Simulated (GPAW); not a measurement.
Runs of GPAW 26.7.0 on InCo3N. The structure is cubic, space group Pm-3m (No. 221). The conventional cell has a = 3.827 Å, b = 3.827 Å, c = 3.827 Å, α = 90.00°, β = 90.00°, γ = 90.00°. Around In (site symmetry m-3m) lie 12 Co at 2.71 Å. Co (site symmetry 4/mmm) has 2 N at 1.91 Å as nearest neighbours. N (site symmetry m-3m) has 6 Co at 1.91 Å as nearest neighbours. The cell comes from a database or a generator and needn't be the stable form of this composition.

```csv
task,level,potentials or basis,spin,band path,band points,eigensolver,gap on the mesh (eV),pressure (GPa),moment (μB)
band structure,r2SCAN,"GPAW PAW data sets (gpaw-data 1.2.1), pw","collinear, ferromagnetic start","GXMGRX,MR",60,-,-,0.2,3.34
band structure,LDA,"the program's PAW data sets (release 1.2.1) made for this functional, pw","collinear, ferromagnetic start","GXMGRX,MR",60,-,-,(b),2.30
band structure,RPBE,"the program's PAW data sets (release 1.2.1) made for this functional, pw","collinear, ferromagnetic start","GXMGRX,MR",60,-,-,9.6,2.90
single point,PBEsol,"PAW data sets generated in the run's folder for this functional, pw",off,-,-,-,none,-7.6,-
band structure,PBEsol,"PAW data sets generated in the run's folder for this functional, pw","collinear, ferromagnetic start","GXMGRX,MR",60,-,-,-5.2,2.61
band structure,revPBE,"the program's PAW data sets (release 1.2.1) made for this functional, pw","collinear, ferromagnetic start","GXMGRX,MR",60,-,-,(a),2.87
band structure,BLYP,"PAW data sets generated in the run's folder for this functional, pw","collinear, ferromagnetic start","GXMGRX,MR",60,davidson,-,12.9,2.63
single point,PBEsol,"PAW data sets generated in the run's folder for this functional, pw","collinear, ferromagnetic start",-,-,-,none,-5.2,2.61
```

Alike in all rows: cell as given; k mesh 5 × 5 × 5; cutoff (eV) 800; smearing fermi-dirac 0.05 eV.

Q: Estimate the missing entries.

A: (a) 8.1; (b) -12.9.

Caveats: spin-orbit coupling is left out, which moves the levels of the heavy elements (some runs); the PAW data sets were made with another functional, which shifts forces and pressure a little (some runs).

A k mesh can miss the band edges, and the runs leave out spin-orbit coupling on In.

A gap of «none» marks a metal or a gap under the smearing width.

Runs at the PBE level aren't shown here.

Wall time of the runs with 5 atoms in the input: PBEsol single point (2 runs), 23 to 47 s each; PBEsol band structure, 3.7 min; revPBE band structure, 3.7 min; RPBE band structure, 3.7 min; LDA band structure, 4 min; BLYP band structure, 4.4 min; r2SCAN band structure, 8.6 min. They ran on one thread of Arm Neoverse V2. The times give a sense of scale, and aren't a controlled comparison. The hosts were shared, so the times are rough.
